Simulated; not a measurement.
A crystal relaxed with r2SCAN in a plane-wave code has space group I-42m (No. 121) and a = 5.192 Å, c = 10.798 Å.

```json
{"atom": "Xx", "site": "2b", "x": "0.5000", "y": "0.5000", "z": "0.0000"}
{"atom": "Ga", "site": "4d", "x": "0.0000", "y": "0.5000", "z": "0.2500"}
{"atom": "S", "site": "8i", "x": "0.7391", "y": "0.7391", "z": "0.3770"}
```

r2SCAN gives a direct gap of 2.49 eV at Γ. The HSE06 gap is direct at Γ: 3.13 eV. Meshes: r2SCAN 8×8×8, HSE06 4×4×4.

Task: Which element is Xx?
A. Cd
B. Zn
C. Mg
D. Hg

Result: B. Xx is Zn: a 7-atom cell of ZnGa₂S₄ (I-42m) from a materials database. Around Zn lie 4 S at 2.33 Å; around Ga lie 4 S at 2.29 Å; around S lie 2 Ga at 2.29 Å and 1 Zn at 2.33 Å.

Spin-unpolarised throughout; all numbers are computed.

The runs are scalar-relativistic, without spin-orbit coupling.

The meshes of the hybrids are coarse, so their gaps aren't converged to the digits shown.

Time and hardware: 6 timed runs behind this (inputs of 7 atoms) needed 16 s to 2.4 min of wall time each (median 35 s), on 4 threads of Arm Neoverse V1. The hosts were shared, and the program was a development build.
